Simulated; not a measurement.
**BP: a jump of F**

The calculation used DFT PBE, scalar-relativistic, plane waves, PAW. Run with 420 eV cutoff, 2×2×2 k-mesh, shifted by half a step, Gaussian smearing of 0.02 eV, no spin polarisation.

Host crystal, relaxed:

```yaml
crystal:
  lattice:
    - [3.19974, 0.00000, 0.00000]
    - [-1.59987, 2.77106, 0.00000]
    - [0.00000, 0.00000, 5.30562]
  atoms:
    - { symbol: B, position: [0.66667, 0.33333, 0.50038] }
    - { symbol: B, position: [0.33333, 0.66667, 0.00038] }
    - { symbol: P, position: [0.66667, 0.33333, 0.87462] }
    - { symbol: P, position: [0.33333, 0.66667, 0.37462] }
```

In a supercell of 32 host sites with charge -1, interstitial F hops to an equivalent place, moving 2.65 Å between the relaxed ends. Climbing-image nudged elastic band at fixed cell with images 0 (start) to 6 (end), the path measured over all atoms, converged to 0.05 eV/Å; the order of the saddle wasn't checked, and the small cell leaves errors of about a tenth of an eV.

Supercell rows in host cell vectors: -2 -1 -1; 2 1 -1; 0 -2 1. F was set at (0.000, 0.000, 0.167) of the host cell.

At the relaxed start F has 1 P at 2.10 Å, 2 P at 2.11 Å, 1 B at 2.18 Å, 2 B at 2.19 Å.

(1) How high is the barrier, and where does the atom pass?

Results:

(1) 2.68 eV at image 3, where F has 2 B at 2.00 Å, 2 P at 2.02 Å, 1 B at 2.02 Å, 1 P at 2.04 Å.

Cost: 1 run of about 8.9 core-minutes, on Arm Neoverse V2 (shared hosts).